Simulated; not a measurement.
The system is Fe.

```
CELL_PARAMETERS angstrom
0.00000 1.94174 1.96511
1.49844 0.00000 1.96511
1.49844 1.94174 0.00000
ATOMIC_POSITIONS crystal
Fe 0.00000 0.00000 0.00000
```

Base run:

```yaml
Program: an electronic-structure code
Functional: LDA
Potentials_or_basis: all-electron LAPW, scalar-relativistic
Cutoff: 316 eV (chosen from the basis error)
Basis_error_allowed: 0.001 eV/atom
k_mesh: 13 × 13 × 13
Occupations: fermi-dirac, width 0.05 eV
Spin: collinear spin, ferromagnetic start
Starting_moments: "[3.0] μB"
```

Its results: pressure -18.8 GPa; net moment 2.14 μB per cell; site moments Fe +2.17 μB.

The run is repeated on the same cell with these changes: functional from LDA to r2SCAN. What comes out?

Pressure 6.5 GPa; net moment 2.64 μB per cell; site moments Fe +2.77 μB.

Wall times: LDA band structure, 36 s; r2SCAN band structure, 54 s. They ran on 2 threads of AMD EPYC 7R43 (Zen 3). The times give a sense of scale, and aren't a controlled comparison. The hosts were shared, and the program was a development build.
